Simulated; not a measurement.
Trial inputs on Na3Cl

The reference input for the program (plane-wave DFT with PAW):

```yaml
crystal:
  lattice:
    - [3.48641635, 0.0, 0.0]
    - [0.0, 3.48641635, 0.0]
    - [0.0, 0.0, 9.48696523]
  atoms:
    - { symbol: Na, position: [0.0, 0.0, 0.5] }
    - { symbol: Na, position: [0.5, 0.5, 0.82566702] }
    - { symbol: Na, position: [0.5, 0.5, 0.17433298] }
    - { symbol: Cl, position: [0.0, 0.0, 0.0] }
basis:
  ecutwfc: 420
kpoints:
  mp_grid: { grid: [4, 4, 2] }
hamiltonian:
  xc: pbe
scf:
  occupations: { method: gaussian, width: 0.1 }
output:
  forces: true
  stress: true
  eigenvalues: true
```

Command:

```bash
dft run input.yaml --threads 1 --pin off --max-ram 1331MiB --backend cpu --events-out ev --progress --plain --runs-dir out
```

The run converges in 6 SCF iterations on 12 irreducible k-points: pressure 0.70 GPa, largest force 0.071 eV/Å, no gap.

These settings were drawn at random to show what each does; none of the numbers is a converged property of the crystal. Each trial's input is given as a difference from the reference's; energies are extrapolated to zero smearing where there is one, and pressure is positive in compression. Charged cells sit in a uniform background, and their pressures hang on that convention.

Trial 1:

```diff
 basis:
-  ecutwfc: 420
+  ecutwfc: "8 Ha"
 hamiltonian:
-  xc: pbe
+  xc: pbesol
 scf:
-  occupations: { method: gaussian, width: 0.1 }
+  occupations: { method: cold }
```

The run converges in 7 SCF iterations on 12 irreducible k-points: pressure -0.01 GPa (unreliable at so low a cutoff), largest force 0.015 eV/Å (unreliable too), no gap. It warns that the cutoff lies under the recommended one, 420 eV for these potentials.

Trial 2:

```diff
+total_charge: -1
 basis:
-  ecutwfc: 420
+  ecutwfc: "24 Ry"
+  ecutrho_ratio: -4
 hamiltonian:
-  xc: pbe
+  xc: pbesol
 scf:
-  occupations: { method: gaussian, width: 0.1 }
+  occupations: { method: methfessel_paxton, width: 0.27 }
+  lower_state_search: standard
+  max_iter: 91
```

The program refuses the input:

```text
Error: YAML parse error: error: line 14 column 18: invalid u32
```

Next try, with these keys changed back:

```diff
 basis:
-  ecutrho_ratio: -4
```

The run converges in 9 SCF iterations on 12 irreducible k-points: pressure -1.41 GPa (with the neutralising background of the charged cell), largest force 0.523 eV/Å, no gap. It warns that the cutoff lies under the recommended one, 420 eV for these potentials.

Trial 3:

```diff
 scf:
-  occupations: { method: gaussian, width: 0.1 }
+  occupations: { method: cold, width: "0.01 Ry" }
```

The run converges in 6 SCF iterations on 12 irreducible k-points: energy 0.18 meV per atom below the reference, pressure 0.70 GPa, largest force 0.071 eV/Å, no gap.

Trial 4 (volume scaled):

```diff
 crystal:
   lattice:
-    - [3.48641635, 0.0, 0.0]
-    - [0.0, 3.48641635, 0.0]
-    - [0.0, 0.0, 9.48696523]
+    - [3.3295481612, 0.0, 0.0]
+    - [0.0, 3.3295481612, 0.0]
+    - [0.0, 0.0, 9.0601077055]
 kpoints:
-  mp_grid: { grid: [4, 4, 2] }
+  mp_grid: { kspacing: 0.61 }
 scf:
+  mixing: { algorithm: broyden, beta: 0.93, ndim: 6 }
+  initial_density: { chi_scale: 0, normalization: atom }
+  max_iter: 78
+magnetization:
+  spin_polarized: true
```

The run converges in 8 SCF iterations on 12 irreducible k-points: energy 46.6 meV per atom above the reference, pressure 3.65 GPa, largest force 0.284 eV/Å, no gap, cell moment 0.00 μB. It warns that no starting moments were given; that the state wasn't tested for a lower one.

Trial 5 (origin moved):

```diff
 crystal:
   atoms:
-    - { symbol: Na, position: [0.0, 0.0, 0.5] }
-    - { symbol: Na, position: [0.5, 0.5, 0.82566702] }
-    - { symbol: Na, position: [0.5, 0.5, 0.17433298] }
-    - { symbol: Cl, position: [0.0, 0.0, 0.0] }
+    - { symbol: Na, position: [0.99, 0.485, 1.104] }
+    - { symbol: Na, position: [1.49, 0.985, 1.42966702] }
+    - { symbol: Na, position: [1.49, 0.985, 0.77833298] }
+    - { symbol: Cl, position: [0.99, 0.485, 0.604] }
 basis:
-  ecutwfc: 420
+  xc_grid: 4
 scf:
-  occupations: { method: gaussian, width: 0.1 }
+  occupations: { method: cold, width: 0.028 }
+  convergence: { dr2_threshold: "1e-10 eV" }
```

The run converges in 12 SCF iterations on 12 irreducible k-points: energy 0.59 meV per atom above the reference, pressure 0.70 GPa, largest force 0.064 eV/Å, no gap.

Trial 6:

```diff
 basis:
-  ecutwfc: 420
+  ecutwfc: "23 Ha"
+  xc_grid: 1
 kpoints:
-  mp_grid: { grid: [4, 4, 2] }
+  mp_grid: { kspacing: 1.3 }
 scf:
-  occupations: { method: gaussian, width: 0.1 }
+  occupations: { method: gaussian, width: 0.17 }
+  eigensolver: { real_solve: false }
+  max_iter: 64
```

The run converges in 10 SCF iterations on 3 irreducible k-points: energy 245 meV per atom above the reference, pressure 2.16 GPa, largest force 0.168 eV/Å, no gap.

Trial 7:

```diff
 basis:
-  ecutwfc: 420
+  ecutwfc: "23 Ry"
 scf:
-  occupations: { method: gaussian, width: 0.1 }
+  occupations: { method: methfessel_paxton }
+  algorithm: density_mixing
+  max_iter: 76
+magnetization:
+  spin_polarized: true
```

The run converges in 12 SCF iterations on 12 irreducible k-points: energy 19.7 meV per atom above the reference, pressure 0.69 GPa, largest force 0.069 eV/Å, no gap, cell moment 0.00 μB. It warns that the cutoff lies under the recommended one, 420 eV for these potentials; that no starting moments were given; that the state wasn't tested for a lower one.

Trial 8 (volume scaled):

```diff
 crystal:
   lattice:
-    - [3.48641635, 0.0, 0.0]
-    - [0.0, 3.48641635, 0.0]
-    - [0.0, 0.0, 9.48696523]
+    - [3.6098313241, 0.0, 0.0]
+    - [0.0, 3.6098313241, 0.0]
+    - [0.0, 0.0, 9.8227924665]
 kpoints:
-  mp_grid: { grid: [4, 4, 2] }
+  mp_grid: { grid: [2, 2, 1] }
 scf:
-  occupations: { method: gaussian, width: 0.1 }
+  occupations: { method: tetrahedron_uncorrected }
+dielectric:
+  field_mesh: kpoints
```

The program refuses the input:

```text
Error: dielectric: with output.stress: true / relax.cell: / md.ensemble: npt_langevin / elastic: — a dielectric run assembles no stress — the request is not carried onto its reference SCF, so the run would end without the tensor the deck asked for; drop the stress request and compute the stress in a separate scf run of the same crystal
```

Next try, with these keys changed back:

```diff
-dielectric:
-  field_mesh: kpoints
```

The run converges in 8 SCF iterations on 3 irreducible k-points: energy 371 meV per atom above the reference, pressure 0.82 GPa, largest force 0.092 eV/Å, no gap. It warns that the printed bands weren't solved further after the SCF.

Wall-clock times with 4 atoms in the input, where recorded: PBEsol single point (2 runs), 1.7 to 3 s each; PBE single point (7 runs), 2 to 5.7 s each. They ran on one thread (processor not recorded). Each time covers all that its run computed. The program was a development build.
